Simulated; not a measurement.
**Two states of MnCO3**

```
CELL_PARAMETERS angstrom
2.36666 1.36640 5.17066
-2.36666 1.36640 5.17066
0.00000 -2.73278 5.17066
ATOMIC_POSITIONS crystal
Mn 0.00000 0.00000 0.00000
Mn 0.50000 0.50000 0.50000
C 0.25000 0.25000 0.25000
C 0.75000 0.75000 0.75000
O 0.51950 0.98050 0.25000
O 0.25000 0.51950 0.98050
O 0.98050 0.25000 0.51950
O 0.48050 0.01950 0.75000
O 0.75000 0.48050 0.01950
O 0.01950 0.75000 0.48050
```

Method: PBE, with U_eff = 1.58 eV on Mn d (all-electron-ortho-atomic projectors); PAW, plane waves to 420 eV, 5×5×5 Γ-centred mesh, gaussian occupations (width 0.023 eV), atoms fixed.

State A: Mn1 down, Mn2 up (collinear spin). State B: Mn1 up, Mn2 up (collinear spin).

Task: Compare the two self-consistent states.

Result: State A is lower by 5.7 meV an atom at zero smearing.

```json
{"state": "A", "free energy (meV/atom)": "0.0", "largest moment in a small sphere (μB)": "4.20", "net moment (μB/cell)": "0.00", "gap on mesh (eV)": "3.30", "pressure (GPa)": "10.1", "largest force (eV/Å)": "1.04"}
{"state": "B", "free energy (meV/atom)": "5.7", "largest moment in a small sphere (μB)": "4.22", "net moment (μB/cell)": "10.00", "gap on mesh (eV)": "2.73", "pressure (GPa)": "10.6", "largest force (eV/Å)": "1.00"}
```

Origin: a database entry at a rescaled volume. Caveats: atoms or cell far from equilibrium; an odd or shifted mesh can miss the band edges, so this level's true gap may be smaller.

Of two timed runs behind this (inputs of 10 atoms), the shorter took 56 s of wall time and the longer 2.1 min, on 2 threads (processor not recorded). The program was a development build.
